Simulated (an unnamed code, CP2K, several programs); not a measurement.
## Many methods on one cell: CsBe2BO3F2 (R32)

CsBe2BO3F2 (from a published structure), relaxed with r2SCAN in the unnamed code, was computed with several methods. The symmetry is R32 (No. 155, trigonal); a = 4.459 Å, c = 21.345 Å in the conventional setting, 13.61 Å³ an atom. Around Cs lie 6 F at 2.97 Å; around Be lie 1 F at 1.53 Å and 3 O at 1.64 Å; around B lie 3 O at 1.37 Å; around O lie 1 B at 1.37 Å and 2 Be at 1.64 Å; around F lie 1 Be at 1.53 Å and 3 Cs at 2.97 Å. Computed at 0 K without zero-point motion; spin polarisation is off.

```
Cs Be B O F
1.0
     2.22943    1.28716    7.11494
    -2.22943    1.28716    7.11494
     0.00000   -2.57432    7.11494
Cs Be B O F
1 2 1 3 2
Direct
  0.00000 0.00000 0.00000
  0.19252 0.19252 0.19252
  0.80748 0.80748 0.80748
  0.50000 0.50000 0.50000
  0.19210 0.50000 0.80790
  0.80790 0.19210 0.50000
  0.50000 0.80790 0.19210
  0.26428 0.26428 0.26428
  0.73572 0.73572 0.73572
```

Gaps and times are for a single point on this cell; volume and bulk modulus come from each method's own relaxation or energy curve at fixed shape, which is too stiff where a cell has free coordinates or axes. Times are rough, from shared hosts (Arm Neoverse N1), and each method has its own mesh and cell size. A double dagger marks a value from a curve with shape and coordinates held. Gaps from k meshes are read at a limited set of points (mesh, symmetry points, PBE's band edges), so each method's own least gap may be somewhat smaller. Minimal bases can be far off for gaps. d marks a direct gap, i an indirect one (no mark: not told apart), a dash a value that wasn't computed or didn't pass its checks.

```csv
method,kind,gap (eV),own volume (Å³/atom),bulk modulus (GPa),atoms computed,processor time
light PBE (260 eV and a coarse mesh),light plane-wave,6.07 i,–,–,9,7.2 s
PBE,semilocal,6.13 i,14.18,93‡,9,31 s
r2SCAN,semilocal,6.68 i,13.61,103‡,9,62 s
PBE/SZV (CP2K),small basis,4.18 i,–,–,9,–
PBE/DZVP (CP2K),small basis,6.24 i,14.16‡,93‡,9,–
```

Against r2SCAN (6.68 eV) and with closed or daggered gaps left aside, the nearest gap at the points sampled is that of PBE/DZVP (CP2K) (-0.44 eV) and the farthest that of PBE/SZV (CP2K) (-2.50 eV). r2SCAN is only a yardstick of convenience: semilocal gaps usually lie below measured ones, which GLLB-SC and hybrids aim to mend.

Volumes against r2SCAN's: PBE +4.2 %.

Runs without a result: GLLB-SC (GPAW) (single point).

Spin-orbit coupling is left out.
